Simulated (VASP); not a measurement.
# Mode Grüneisen parameters at the zone centre: plain input against converged settings

Plain means here: program defaults, k mesh 6x6x6. The error is the difference from a run with the tightest settings of the same material. Wanted: mode Grüneisen parameters within 0.05.

| Material | Functional | Mode Grüneisen parameters: error | Worst error over its tolerance |
|---|---|---|---|
| ZnS (F-43m) | PBE | 0.225 | 4.5 |
| MgS (Fm-3m) | PBEsol | 0.105 | 2.1 |
| SiC (F-43m) | PBE | 0.021 | 0.42 |
| BP (F-43m) | PBE | 0.019 | 0.38 |
| MgO (Fm-3m) | PBE | 0.021 | 0.42 |
| GaN (F-43m) | PBEsol | 0.013 | 0.26 |
| RuAl (Pm-3m) | PBE | 0.011 | 0.22 |
| BAs (F-43m) | PBEsol | 0.017 | 0.34 |

2 of the 8 plain inputs miss the tolerance; the largest miss is ZnS (F-43m), at 4.5 times it.

## A tuned input: ZnS (F-43m), mode Grüneisen parameters at the zone centre

PBE, mode Grueneisen parameters; PAW potentials Zn, S (PBE set).

INCAR:
```
SYSTEM = ZnS
PREC = Accurate ; ENCUT = 410
EDIFF = 1E-6 ; ISMEAR = 0
SIGMA = 0.02 ; LREAL = .FALSE.
LASPH = .TRUE. ; ALGO = Normal
NELM = 120 ; LWAVE = .FALSE.
LCHARG = .FALSE. ; GGA = PE
KPAR = 2 ; IBRION = 6
NFREE = 2 ; POTIM = 0.015
NSW = 1 ; ISIF = 2
```

KPOINTS:
```
Automatic mesh
0
Gamma
  4 4 4
  0 0 0
```

POSCAR.step1:
```
SZn
 1.0000000000000000
    -0.0000000000000000    2.7145068145928879    2.7145068145928879
     2.7145068145928879   -0.0000000000000000    2.7145068145928879
     2.7145068145928879    2.7145068145928879    0.0000000000000000
 Zn  S
   1   1
Direct
  0.7500000000000000  0.7500000000000000  0.7500000000000000
  0.0000000000000000  0.0000000000000000 -0.0000000000000000
```

POSCAR.step2:
```
SZn
 1.0000000000000000
    -0.0000000000000000    2.7236159661331780    2.7236159661331780
     2.7236159661331780   -0.0000000000000000    2.7236159661331780
     2.7236159661331780    2.7236159661331780    0.0000000000000000
 Zn  S
   1   1
Direct
  0.7500000000000000  0.7500000000000000  0.7500000000000000
  0.0000000000000000  0.0000000000000000 -0.0000000000000000
```

POSCAR.step3:
```
SZn
 1.0000000000000000
    -0.0000000000000000    2.7326645906324338    2.7326645906324338
     2.7326645906324338   -0.0000000000000000    2.7326645906324338
     2.7326645906324338    2.7326645906324338    0.0000000000000000
 Zn  S
   1   1
Direct
  0.7500000000000000  0.7500000000000000  0.7500000000000000
  0.0000000000000000  0.0000000000000000 -0.0000000000000000
```

Commands (each step's output is kept before the next begins):
```
cat potpaw_PBE.64/Zn/POTCAR potpaw_PBE.64/S/POTCAR > POTCAR
cp POSCAR.step1 POSCAR
mpirun -np 2 vasp_std > vasp.out
rm WAVECAR CHG
cp POSCAR.step2 POSCAR
mpirun -np 2 vasp_std > vasp.out
rm WAVECAR CHG
cp POSCAR.step3 POSCAR
mpirun -np 2 vasp_std > vasp.out
```

Wall time of the runs with 2 atoms in the input: PBE relaxation (5 runs), 7.8 to 17 min each; PBEsol relaxation (3 runs), 6.6 to 26 min each. They ran on 2 MPI ranks of various AMD EPYC and Intel Xeon processors. This isn't a like-for-like benchmark. The hosts were shared, so the times are rough.
